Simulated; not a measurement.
This script for an equation of state with a fit of GaSb, space group I-4m2 with the program's Python interface holds a mistake.

The script, `eos_gasb.py`:
```python
'''Bulk modulus of GaSb from an E(V) curve.'''

import logging
import sys
import warnings

import dft as az
from ase.eos import EquationOfState
from ase.units import GPa
import numpy as np

logging.basicConfig(stream=sys.stdout, format='%(levelname)s %(message)s')
log = logging.getLogger('run')
log.setLevel(logging.INFO)

params = {
    'occupations': 'fixed',
    'functional': 'lda',
    'cutoff_ev': 500,
    'kgrid': (8, 8, 8),
}

vectors0 = np.array([
    [-2.753434, 2.753434, 1.590707],
    [2.753434, -2.753434, 1.590707],
    [2.753434, 2.753434, -1.590707],
])
sites = [
    ('Ga', (0.25, 0.75, 0.5)),
    ('Sb', (0.0, 0.0, 0.0)),
]


def make_crystal(cell):
    crystal = az.Crystal(lattice=az.Lattice.of(cell))
    for symbol, position in sites:
        crystal = crystal.atom(symbol, position)
    return crystal


def main() -> None:
    warnings.simplefilter('ignore', az.DeckWarning)

    # scale the volume, keep shape and fractions
    volumes, energies, pressures = [], [], []
    for scale in np.linspace(0.88, 1.12, 7):
        cell = vectors0 * scale ** (1 / 3)
        setup = make_crystal(cell).calculation()
        setup = setup.occupations(params['occupations']).functional(params['functional'])
        setup = setup.basis(params['cutoff_ev']).kpoints(*params['kgrid'])
        setup = setup.stress()
        rep = setup.run(threads=1, backend='cpu').report
        volumes.append(abs(np.linalg.det(cell)) / len(sites))
        energies.append(rep['free_energy_ev'] / len(sites))
        pressures.append(np.trace(rep['stress_gpa']) / 3)
        log.info(f'V = {volumes[-1]:8.4f} A^3/atom  F = {energies[-1]:.5f} eV/atom  P = {pressures[-1]:8.3f} GPa')

    eos = EquationOfState(volumes, energies, eos='birchmurnaghan')
    v0, e0, bulk = eos.fit()
    log.info(f'V0 = {v0:.4f} A^3/atom, E0 = {e0:.5f} eV/atom, B = {bulk / GPa:.1f} GPa')


if __name__ == '__main__':
    main()
```

```console
$ python eos_gasb.py
RunWarning: iter 1: σ=0 fill of 14 bands saw a band overlap (occupied 13.4805 eV > unoccupied 9.2194 eV) — on an unconverged iterate often a transient of an unconverged empty band; one that stands at [...]
RunWarning: a fill by count may have filled part of one level: at k-index 45 the highest filled band, 9.597554 eV, and the lowest empty band, 9.597554 eV, stand 7.105e-15 eV apart, within the solve's [...]
RunWarning: the bands overlap at the fill by count (14 filled at each k-point of a channel): the highest filled level, 13.512071 eV at k-index 41, stands 4.2813 eV over the lowest empty one, 9.230754 [...]
INFO V =  21.2252 A^3/atom  F = -5020.95816 eV/atom  P =    8.119 GPa
INFO V =  22.1900 A^3/atom  F = -5020.99557 eV/atom  P =    4.449 GPa
INFO V =  23.1548 A^3/atom  F = -5021.01327 eV/atom  P =    1.542 GPa
INFO V =  24.1196 A^3/atom  F = -5021.01536 eV/atom  P =   -0.760 GPa
INFO V =  25.0844 A^3/atom  F = -5021.00508 eV/atom  P =   -2.582 GPa
INFO V =  26.0491 A^3/atom  F = -5020.98503 eV/atom  P =   -4.022 GPa
INFO V =  27.0139 A^3/atom  F = -5020.95746 eV/atom  P =   -5.088 GPa
INFO V0 = 23.7738 A^3/atom, E0 = -5021.01616 eV/atom, B = 54.6 GPa
```
(Warnings from the package without file and line, shortened, repeats left out.)

The script ran to its end, but the result can't be trusted. Why?

The fault: fixed occupations, though the bands overlap at this level of theory. The change:

```diff
--- before
+++ after
@@ -16,3 +16,4 @@
 params = {
-    'occupations': 'fixed',
+    'occupations': 'fermi_dirac',
+    'sigma': 0.05,
     'functional': 'lda',
@@ -48,3 +49,3 @@
         setup = make_crystal(cell).calculation()
-        setup = setup.occupations(params['occupations']).functional(params['functional'])
+        setup = setup.occupations(params['occupations'], width=params['sigma']).functional(params['functional'])
         setup = setup.basis(params['cutoff_ev']).kpoints(*params['kgrid'])
```

After the fix:

```console
$ python eos_gasb.py
INFO V =  21.2252 A^3/atom  F = -5021.37285 eV/atom  P =    3.447 GPa
INFO V =  22.1900 A^3/atom  F = -5021.38377 eV/atom  P =    0.305 GPa
INFO V =  23.1548 A^3/atom  F = -5021.37770 eV/atom  P =   -2.234 GPa
INFO V =  24.1196 A^3/atom  F = -5021.35790 eV/atom  P =   -4.262 GPa
INFO V =  25.0844 A^3/atom  F = -5021.32726 eV/atom  P =   -5.844 GPa
INFO V =  26.0491 A^3/atom  F = -5021.28824 eV/atom  P =   -7.065 GPa
INFO V =  27.0139 A^3/atom  F = -5021.24276 eV/atom  P =   -7.996 GPa
INFO V0 = 22.2883 A^3/atom, E0 = -5021.38396 eV/atom, B = 64.3 GPa
```

Caveats:
- Absolute energies stand on the zero of these potentials, so only differences at equal settings mean something.
- Shape and fractional positions are held along the curve, so the bulk modulus is an upper value where they are free to relax.
- Pressure is positive in compression.
- The structure comes from a database of computed cells and needn't be a stable or known phase.
- Wall time of the script: 38 s on 1 thread of Arm Neoverse V2 (shared host), peak memory 0.46 GiB.
